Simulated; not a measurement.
# TiS3 (P2_1/m) in the unnamed code: band structure with HSE06

Aim: the band structure of TiS3 with HSE06.

Program: the unnamed code. These are calculated values, not measurements. Logs are shortened: lines on timing, memory, paths and dates and some standing lists are left out, and cuts for length are marked.

## Step 1: The structure

Symmetry: P2_1/m, No. 11, monoclinic system. The conventional cell has a = 4.948 Å, b = 3.379 Å, c = 8.748 Å, α = 90.00°, β = 97.62°, γ = 90.00°. Ti (site symmetry m) has 8 S at 2.44 to 2.64 Å as nearest neighbours. Around S (site symmetry m) lie 1 S at 2.12 Å. S (site symmetry m) has 4 Ti at 2.44 to 2.64 Å as nearest neighbours. S (site symmetry m) is surrounded by 1 S at 2.12 Å.

## Step 2: Band structure, HSE06

File input:

```
crystal:
  lattice:
    - [4.9476, 0.0, 0.0]
    - [0.0, 3.3787, 0.0]
    - [-1.159538379, 0.0, 8.6707107643]
  atoms:
    - { symbol: Ti, position: [0.7128, 0.75, 0.849] }
    - { symbol: Ti, position: [0.2872, 0.25, 0.151] }
    - { symbol: S, position: [0.1117, 0.75, 0.327] }
    - { symbol: S, position: [0.8883, 0.25, 0.673] }
    - { symbol: S, position: [0.2399, 0.75, 0.9486] }
    - { symbol: S, position: [0.7601, 0.25, 0.0514] }
    - { symbol: S, position: [0.5386, 0.75, 0.3236] }
    - { symbol: S, position: [0.4614, 0.25, 0.6764] }
hamiltonian:
  xc: hse06
  pseudopotentials: { kind: paw }
kpoints:
  mp_grid: { grid: [4, 6, 2] }
  band_path:
    path:
      - [[0.0, 0.0, 0.0], [0.0, 0.0, 0.5], [-0.4707879007, 0.0, 0.6103356454], [-0.5, 0.0, 0.5], [-0.5, 0.5, 0.5], [-0.5292120993, 0.5, 0.3896643546], [-0.5, 0.5, 0.0], [-0.5, 0.0, 0.0], [-0.5292120993, 0.0, 0.3896643546]]
      - [[-0.4707879007, 0.5, 0.6103356454], [0.0, 0.5, 0.5], [0.0, 0.5, 0.0]]
      - [[0.0, 0.0, 0.5], [0.0, 0.5, 0.5]]
    npoints: 4
scf:
  occupations: { method: fermi_dirac, width: 0.05 }
  n_extra_bands: 20
output:
  forces: true
  stress: true
  eigenvalues: true
  fatbands: false
```

Potentials or basis: unnamed-code PAW.

The program printed:

```text
Warning: output.stress: scf.convergence.dr2_threshold = 1e-7 eV (the SCF's general default) is looser than the 8e-10 eV advised for a printed stress (1e-10 eV for each atom of the cell: 8). What an SCF threshold leaves in a stress goes as its square root, and in the free energy as the threshold itself, and one threshold admits the most on a small cell: of the crystals measured, under no hybrid functional and no lock of the moments, on runs that ended without the residual-converged pass, on stresses that held no estimate of that error, the worst erred by over 100 MPa in a component at 1e-7 eV an atom and by under 5 at 1e-10. Set scf.convergence.dr2_threshold to 8e-10 eV or tighter. The threshold is an SCF's pass mark: one that does not reach it within its budget of iterations ends unconverged, or closes short of it on a stop that the run arms, and scf.convergence.dr2_threshold's page says what that costs each kind of run
Warning: output.stress: scf.exx.energy_threshold = 1e-6 eV is looser than the 8e-8 eV advised for a stress under a hybrid functional (1e-8 eV for each atom of the cell: 8). Every SCF of the exchange loop can meet its threshold on dr2 while the loop round them stops early: no threshold on dr2 bounds what that leaves in the stress. Set scf.exx.energy_threshold to 8e-8 eV or tighter. The threshold is the loop's pass mark: a loop that does not reach it within its budget of cycles ends unconverged, and scf.exx.energy_threshold's page has the law
scf.n_extra_bands = 20 over 30 filled bands (N_el = 60.0): the run solves 50 bands
GPUs: using 1 of 1 available (devices: 1).
Engine: dft, x86_64-unknown-linux-gnu
Pseudopotentials: kind: paw
Pseudopotential: Ti, paw, valence charge 12, recommended cutoff 420 eV (normal), Ti.paw
Pseudopotential: S, paw, valence charge 6, recommended cutoff 420 eV (normal), S.paw
Functional definition: HSE06
  parameter a = 0.25
  parameter omega = 0.11/bohr
  exchange = pbe_x - a*pbe_x_sr(omega) + a*exact_x_sr(omega)
  correlation = pbe_c
device memory: the entry about to start is reckoned to put 2.1 GiB on a device that reports 72.7 GiB free (of which the cap on the GPU budget leaves the run 18.0 GiB)
GPU FFT provider: cuFFT
GPU libraries: cuBLAS 13.8.2, cuFFT 12.4.0, cuSOLVER 12.3.4
Crystal: 8 atoms, lattice volume = 144.944 Å³
Basis set: ecut = 420 eV, 2841 PW (Γ), exchange–correlation on 72×48×120 points (8 copies of the dense FFT grid, shifted against one another)
Bands: 50, of which v1, the nominal top of the filled ones, is band 30 counted from 1 (29 counted from 0)
Symmetry: 4 space group operations
Space group: P21/m (ITA 11), of the structure as read, at distance tolerance 5.3e-5 Å
k-points: 24 of 48
Non-local potential: Ti, projectors of the file, l = 0: 3, l = 1: 2, l = 2: 3, l = 3: 1
Non-local potential: S, projectors of the file, l = 0: 2, l = 1: 2, l = 2: 2
PAW form: soft (Blöchl's): semilocal exchange-correlation on the pseudo side does not see the compensation charge
PAW frozen core: Ti, regenerated for the run's functional, and the local potential with it (the file was generated under x = pbe(κ = 0.804, μ = 0.2195149727645171), c = pbe(β = 0.06672455060314922))
PAW frozen core: S, regenerated for the run's functional, and the local potential with it (the file was generated under x = pbe(κ = 0.804, μ = 0.2195149727645171), c = pbe(β = 0.06672455060314922))
PAW one-centre angular grid: Ti, 590 points (default); XC on 64 Gauss nodes
PAW one-centre angular grid: S, 110 points (default); XC on 64 Gauss nodes
Initial density: superposition of atomic densities (neutral atoms: chi_scale 0, normalization atom), corrected by the library's trained network
Initial wavefunctions: pseudopotential atomic-orbital guess
GPU buffer pool allocated for 51840 grid points (all kernels)
GPU transforms: local potential and band sums: pruned to the plane-wave sphere, on 36×24×60
Functional: x = pbe(κ = 0.804, μ = 0.2195149727645171), c = pbe(β = 0.06672455060314922), warm-up for x = pbe(κ = 0.804, μ = 0.2195149727645171) + 0.25 (exact − pbe) at short range (hse, ω = 0.20786987370883472 Å⁻¹), c = pbe(β = 0.06672455060314922); HSE06 as pw.x's `hse` composes it (authors' and Libxc's form: `xc: wpbeh`)
[... 40 lines left out ...]
Exchange kernel: α = 0.2500, screened, ω = 0.2079 Å⁻¹, Wigner–Seitz truncation, v(0) = 1043.9044 eV·Å³, q-mesh 4×6×2, nearest image of the exchange supercell L = 17.50 Å, pair-density grid 24×18×40, without the augmentation charges, whose exchange is taken in its separable form by FFT convolution over the k-point mesh (sized by the pseudopotential files, 36×24×60 at the most), smooth part of the exact exchange by density-matrix convolution in up to 4.51 GiB of GPU memory as planned if the GPU has room (build and FFT work areas not counted)
Frozen-core exchange: fock
SCF iter   1: F=—  HF=-10421.611597 eV  |F-HF|=—  |Δ(HF+E_count)|=         —  Δρ=8.68e-5  dr2=9.34e-6  ethr=8.63e-7  ⟨swp⟩=5.5  Hψ=3238  notcnv=0
preconditioner: auto → none  [insulator: Δε(μ)=1.119 eV  Ē_g=12.034 eV  σ=0.050 eV  W_gap=1.00  n_scr=30 (ndim 8)  ℏωp=20.5 eV  f_vac=0.004  D(μ)=0.00/eV (n_scr^D=0)]
SCF iter   2: F=—  HF=-10421.611596 eV  |F-HF|=—  |Δ(HF+E_count)|=   1.45e-6  Δρ=3.05e-5  dr2=2.84e-6  ethr=1.45e-8  ⟨swp⟩=3.0  Hψ=2195  notcnv=0
SCF iter   3: F=—  HF=-10421.611596 eV  |F-HF|=—  |Δ(HF+E_count)|=   3.12e-7  Δρ=1.45e-5  dr2=8.88e-7  ethr=3.66e-9  ⟨swp⟩=2.1  Hψ=1923  notcnv=0
SCF iter   4: F=—  HF=-10421.611598 eV  |F-HF|=—  |Δ(HF+E_count)|=   1.94e-6  Δρ=1.46e-5  dr2=5.13e-7  ethr=5.98e-10  ⟨swp⟩=5.2  Hψ=2760  notcnv=0  defer=6
SCF iter   5: F=—  HF=-10421.611598 eV  |F-HF|=—  |Δ(HF+E_count)|=   8.89e-8  Δρ=4.96e-6  dr2=6.12e-8  ethr=5.98e-10  ⟨swp⟩=2.1  Hψ=1928  notcnv=0
SCF iter   6: F=—  HF=-10421.611598 eV  |F-HF|=—  |Δ(HF+E_count)|=   8.67e-9  Δρ=8.72e-7  dr2=1.30e-8  ethr=8.54e-11  ⟨swp⟩=4.0  Hψ=3003  notcnv=0
SCF iter   7: F=—  HF=-10421.611598 eV  |F-HF|=—  |Δ(HF+E_count)|=   4.69e-8  Δρ=3.68e-6  dr2=4.29e-8  ethr=2.09e-12  ⟨swp⟩=6.0  Hψ=3305  notcnv=0  defer=8
SCF iter   8: F=—  HF=-10421.611598 eV  |F-HF|=—  |Δ(HF+E_count)|=   5.85e-9  Δρ=1.78e-6  dr2=9.70e-9  ethr=2.09e-12  ⟨swp⟩=5.5  Hψ=2802  notcnv=0  defer=14
SCF iter   9: F=—  HF=-10421.611598 eV  |F-HF|=—  |Δ(HF+E_count)|=  1.11e-10  Δρ=4.80e-7  dr2=1.16e-9  ethr=2.09e-12  ⟨swp⟩=5.3  Hψ=2466  notcnv=0  defer=18
SCF iter  10: F=-10421.611598 eV  HF=-10421.611598 eV  |F-HF|=6.00e-11  |Δ(HF+E_count)|=  5.64e-11  Δρ=1.87e-7  dr2=7.89e-11  ethr=1.33e-12  ⟨swp⟩=4.3  Hψ=2070  notcnv=0  defer=28
SCF 3 converged in 10 iterations: F = -10421.611598 eV  dr2 = 7.89e-11
  Residual-converged pass: ⟨swp⟩=3.0  Hψ=2308  notcnv=0  max |occ|·‖R‖ = 2.7e-7 eV (tolerance 2.7e-7 eV)  dr2=8.44e-11  dr2_onsite=5.39e-12  max |Δocc| = 1.3e-14
hybrid outer 2: dexx = +1.925e-6 eV, tail = 3.35e-8 eV, Δε = 1.50e-3 eV (about 3.12e-5 eV left of the loop's levels), ΔF = 1.89e-3 eV/Å (tail 5.31e-4)
device memory: the entry about to start is reckoned to put 1.3 GiB on a device that reports 52.5 GiB free (of which the cap on the GPU budget leaves the run 18.0 GiB)
NSCF: frozen V_eff on 47 k-points, pencils in batches of 32, up to order 220
hybrid SCF converged: 2 outer / 18 inner (+9 warm-up), last move |dexx| = 1.92e-6 eV, tail = 3.35e-8 eV
Stability not checked: this state was not tested for a lower state beside it, because the functional holds exact exchange (a hybrid, or Hartree-Fock), whose exchange loop this test does not read (fock_operator; see scf.lower_state_search)
Free energy (F): -10421.611597 eV
Frozen-core exchange: fock
Harris-Foulkes:  -10421.611597 eV  (|F-HF|=6.00e-11)
Internal energy: -10421.611596 eV  (E = F + TS)
E sigma→0 (E₀):  -10421.611597 eV
Entropy (-TS):   -0.000001 eV (-0.000 meV/atom)
Fermi energy:    8.318574 eV
--- Per-component energies (eV) ---
  E_band       = -498.547196
  E_kinetic    = 1183.528415
  E_local      = -3565.154571  (includes V_loc(G=0)·N_el)
  E_nonlocal   = 178.217293
  E_hartree    = 1467.526257
  E_xc         = -627.735459
  E_vxc        = -620.032822  (∫ρ·V_xc dr)
  E_exx        = -146.672973  (= α·E_x^exact, valence–valence)
  E_paw        = -5700.047437  (= ΣΔE_a)
  E_vpaw       = -316.812434  (= ΣTr[D̂ρ^β])
  E_aug_tail   = 0.000252  (compensation charges beyond the density's cutoff)
  E_ewald      = -3210.369406
  E_core_change = -0.903967  (= ΣΔE_core)
  E_smearing   = -0.000001  (= −TS)
  E_closure    = 0.000000  (closes the sum)
  Σ components = -10421.611597   (vs F -10421.611597, Δ=0.00e0)
--- Forces (eV/Å), atoms counted from 1 ---
  atom   1  Ti     0.20357920     0.00000000    -0.67783884
  atom   2  Ti    -0.20357920    -0.00000000     0.67783884
  atom   3  S      1.71697652     0.00000000    -0.39790791
  atom   4  S     -1.71697652    -0.00000000     0.39790791
  atom   5  S     -0.12191159    -0.00000000     0.17062164
  atom   6  S      0.12191159     0.00000000    -0.17062164
  atom   7  S     -1.55986861     0.00000000    -0.25838177
  atom   8  S      1.55986861    -0.00000000     0.25838177
  max |Σ_I F_I| component: 2.22e-16 eV/Å
--- Stress (GPa, compression-positive) ---
       -4.853459      -0.000000       0.595461
       -0.000000       0.617230      -0.000000
        0.595461      -0.000000       0.462212
  P = ⅓ Tr σ = -1.2580 GPa (-12.580 kbar)
--- Band table (eV; the first three rows and the last of 24) ---
  k-point 0: bands = ["-54.1418", "-54.1402", "-28.8462", "-28.8271", "-28.7656", "-28.7606", "-28.6394", "-28.6231", "-9.4176", "-8.9626", "-6.9880", "-5.1200", "-3.9452", "-3.9050", "0.5611", "1.0162", "1.9968", "2.0072", "2.4267", "4.0225", "4.1546", "4.7655", "5.2041", "6.2118", "6.6191", "6.7989", "7.1085", "7.2541", "7.5993", "7.7556", "8.9827", "9.3538", "10.8669", "10.9493", "11.1278", "11.2863", "11.4254", "11.5103", "11.7087", "11.9325", "13.8133", "14.3249", "14.4225", "14.6713", "14.9054", "16.3487", "16.7171", "16.9999", "17.4903", "18.2539"]
  k-point 1: bands = ["-54.1418", "-54.1402", "-28.8462", "-28.8271", "-28.7656", "-28.7606", "-28.6394", "-28.6231", "-9.2619", "-9.1628", "-6.9210", "-5.1205", "-3.9389", "-3.9103", "0.7225", "0.9409", "1.0843", "2.0016", "3.7446", "3.9803", "4.1757", "4.8856", "5.2732", "5.8430", "6.2502", "6.7190", "7.1174", "7.2453", "7.4989", "7.7351", "8.8738", "9.5363", "10.8279", "10.9738", "11.1505", "11.2887", "11.3517", "11.4707", "11.7358", "12.1913", "13.9926", "14.2457", "14.3842", "14.5620", "15.0398", "16.2671", "17.0962", "17.3476", "17.6764", "18.0736"]
  k-point 2: bands = ["-54.1397", "-54.1383", "-28.8403", "-28.8245", "-28.7947", "-28.7914", "-28.6354", "-28.6213", "-9.2341", "-8.8498", "-6.8294", "-5.0887", "-3.8191", "-3.7817", "0.7313", "0.9780", "2.1617", "2.2472", "2.4303", "3.4079", "3.7973", "4.4640", "4.6443", "6.1608", "6.3561", "6.3709", "6.5133", "6.5177", "6.6638", "7.2785", "9.7258", "9.9144", "10.8977", "10.9036", "11.0241", "11.1200", "11.3902", "11.4481", "11.6617", "12.2038", "14.5306", "14.5682", "15.3203", "15.4615", "15.8233", "16.5216", "16.6777", "17.0252", "17.3002", "17.3272"]
  k-point 23: bands = ["-54.1332", "-54.1332", "-28.8843", "-28.8843", "-28.8179", "-28.8179", "-28.6193", "-28.6193", "-8.2221", "-8.2221", "-5.5221", "-5.5221", "-4.7777", "-4.7777", "1.2513", "1.2513", "2.6586", "2.6586", "3.2078", "3.2078", "3.7035", "3.7035", "4.7136", "4.7136", "5.3711", "5.3711", "5.6632", "5.6632", "6.0662", "6.0662", "9.4059", "9.4059", "10.4823", "10.4823", "10.9935", "10.9935", "11.6678", "11.6678", "12.2267", "12.2267", "12.5173", "12.5173", "15.3061", "15.3061", "16.1247", "16.1247", "17.5149", "17.5149", "18.1066", "18.1066"]
```

Wall time 2 min (1 × NVIDIA H100 80GB HBM3 with 2 threads of AMD EPYC 7R13 (Zen 3), shared host); peak memory 2.8 GiB.

What came out:

| Quantity | Value |
| --- | --- |
| Free energy | -10421.6116 eV |
| Pressure | -1.3 GPa |
| Largest force | 1.762 eV/Å |
| Band gap on the k mesh | 1.12 eV, indirect (least direct gap 1.14 eV) |
| Band gap along the path | 1.12 eV, indirect (least direct gap 1.14 eV) |

Forces in eV/Å, atoms in the order of the input:
```
Ti   0.204  0.000 -0.678
Ti  -0.204  0.000  0.678
S    1.717  0.000 -0.398
S   -1.717  0.000  0.398
S   -0.122  0.000  0.171
S    0.122  0.000 -0.171
S   -1.560  0.000 -0.258
S    1.560  0.000  0.258
```

Levels at the corners of the path, in eV from the valence-band top:
```tsv
point	band 27	band 28	band 29	band 30	band 31	band 32	band 33	band 34
Γ	-0.65	-0.50	-0.16	0.00	1.23	1.60	3.11	3.19
Y	-0.64	-0.51	-0.26	-0.02	1.12	1.78	3.07	3.22
H	-1.69	-0.97	-0.52	-0.45	1.23	1.37	1.76	1.92
C	-1.70	-1.09	-0.54	-0.46	1.19	1.37	1.76	1.90
E	-2.09	-2.09	-1.69	-1.69	1.65	1.65	2.73	2.73
M1	-2.09	-2.09	-1.69	-1.69	1.68	1.68	2.71	2.71
A	-2.11	-2.11	-1.70	-1.70	1.63	1.63	2.65	2.65
X	-1.05	-0.73	-0.43	-0.40	1.22	1.51	1.70	1.75
H1	-1.69	-0.97	-0.52	-0.45	1.23	1.37	1.76	1.92
M	-2.09	-2.09	-1.69	-1.69	1.68	1.68	2.71	2.71
D	-2.64	-2.64	-1.34	-1.34	2.90	2.90	3.19	3.19
Z	-2.53	-2.53	-1.34	-1.34	2.89	2.89	3.19	3.19
Y	-0.64	-0.51	-0.26	-0.02	1.12	1.78	3.07	3.22
D	-2.64	-2.64	-1.34	-1.34	2.90	2.90	3.19	3.19
```

Caveat: this functional lacks dispersion, which binds the layers, so the pressure and a relaxed spacing across them are unreliable; the PAW data sets come from PBE, with cores solved anew for the run's functional, which leaves a small shift of forces and pressure; forces of over 1 eV/Å show positions far from the minimum, so gaps and moduli don't describe the material at rest; the thresholds are loose for stress.
